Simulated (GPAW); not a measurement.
Crystal: IrRh3.

```
CELL_PARAMETERS angstrom
3.81706 0.00000 0.00000
0.00000 3.81706 0.00000
0.00000 0.00000 3.81706
ATOMIC_POSITIONS crystal
Ir 0.00000 0.00000 0.00000
Rh 0.50000 0.50000 0.00000
Rh 0.50000 0.00000 0.50000
Rh 0.00000 0.50000 0.50000
```

The cell comes from a database or a generator and needn't be the stable form of this composition.

* Program: GPAW 26.7.0
* Task: relaxation of cell and atoms
* Functional: PBEsol
* Dispersion: D3(BJ)
* Potentials or basis: PAW data sets generated in the run's folder for this functional
* Cutoff: 600 eV
* Basis: pw
* k mesh: 7 × 7 × 7
* Occupations: fermi-dirac, width 0.05 eV
* Spin: no spin polarisation

At the start: pressure -11.8 GPa; volume 13.90 Å³/atom.

Task: How do energy, volume and symmetry change on relaxing?

Result: Over 4 steps the energy falls by 20.1 meV/atom and the volume is 13.38 Å³/atom (-3.8 %); space group Pm-3m (No. 221, to 0.05 Å).

Step by step:
| step | energy change (eV) | largest force (eV/Å) | pressure (GPa) | volume (Å³) |
| --- | --- | --- | --- | --- |
| 1 | 0.0000 | 0.0000 | -11.76 | 55.61 |
| 2 | -0.0388 | 0.0000 | -8.64 | 55.01 |
| 3 | -0.0802 | 0.0000 | 0.59 | 53.43 |
| 4 | -0.0804 | 0.0000 | -0.03 | 53.53 |

Final structure:
```
Ir Rh
1.0
     3.76873    0.00000    0.00000
     0.00000    3.76873    0.00000
     0.00000    0.00000    3.76873
Ir Rh
1 3
Direct
  0.00000 0.00000 0.00000
  0.50000 0.50000 0.00000
  0.50000 0.00000 0.50000
  0.00000 0.50000 0.50000
```

Caveat: the real-space grid changes only in steps as the cell moves; pairwise dispersion overbinds metals, which lowers pressure and volume.

The PBEsol+D3(BJ) cell relaxation behind this (4 atoms in its input) needed 3.3 min on one thread of Arm Neoverse V1. The host was shared, so the time is rough.
